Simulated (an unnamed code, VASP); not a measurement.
# Two plane-wave programs on H

INCAR

```
PREC = Accurate
ENCUT = 900
EDIFF = 1E-7
ISMEAR = -1
SIGMA = 0.05
LREAL = F
LASPH = T
NELM = 80
ALGO = Fast
ISIF = 3
LWAVE = F
LCHARG = F
GGA = PE
IBRION = 2
NSW = 60
EDIFFG = -0.005
```

KPOINTS

```
regular mesh
0
Gamma
  10 10 26
```

File POSCAR:

```
H
1.0
    2.6496387389      0.0000000000      0.0000000000
    0.0000000000      2.6496387389      0.0000000000
    0.0000000000      0.0000000000      0.9804929200
H
1
Direct
    0.0000000000      0.0000000000      0.5000000000
```

input.yaml

```yaml
crystal:
  lattice:
    - [2.6496387389, 0.0, 0.0]
    - [0.0, 2.6496387389, 0.0]
    - [0.0, 0.0, 0.98049292]
  atoms:
    - { symbol: H, position: [0.0, 0.0, 0.5] }
hamiltonian:
  xc: pbe
  pseudopotentials: { kind: paw }
kpoints:
  mp_grid: { grid: [10, 10, 26] }
scf:
  occupations: { method: fermi_dirac, width: 0.05 }
output:
  forces: true
  stress: true
  eigenvalues: true
  write_density: true
  write_potential: true
  elf: true
  volumetric_format: npy
relax:
  f_tol: 0.01
  max_steps: 40
  cell: { stress_tol: 0.05 }
```

Alike in both runs: task relaxation of cell and atoms; functional PBE; k mesh 10 × 10 × 26; occupations fermi-dirac, width 0.05 eV; no spin polarisation.

|  | VASP | unnamed code |
| --- | --- | --- |
| version | VASP 6.6.1 | unnamed code |
| potentials or method | VASP PAW PBE potentials, release 64 (H) | unnamed-code PAW |
| plane-wave cutoff (eV) | 900 | 420 |
| valence electrons in the cell | 1 | 1 |

```tsv
	VASP	unnamed code	unnamed code less VASP
gap on the k mesh at the Fermi level, each at its own relaxed structure (eV)	none	none	-
relaxed volume (Å³/atom)	11.15	11.49	+0.341
relaxed cell length with the largest relative difference (Å)	3.363	3.413	+0.0503
energy change over the relaxation (meV/atom)	-19	-20	-0.5
```

A gap of «none» marks a metal or a gap that the smearing closes.

Caveats: the volume moved by over 15 %; the plane-wave basis is chosen anew once the cell has moved, so the energies of steps on either side of that aren't comparable (unnamed code).

How long it took:

|  | VASP | unnamed code |
| --- | --- | --- |
| wall time | not given | 11 s |
| run on | 1 core | 2 threads |
| processor | AMD EPYC 9R45 (Zen 5) | Arm Neoverse V2 |
| launch command | `mpirun -np 1 vasp_std > vasp.out` | `dft run input.yaml --threads 2 --pin off --max-ram 5632MiB --backend cpu --events-out ev --progress --plain --runs-dir out` |

Each run was timed once on a shared host, so it is rough. The unnamed code's time covers its whole relaxation, of 17 steps. The unnamed code was a development build.
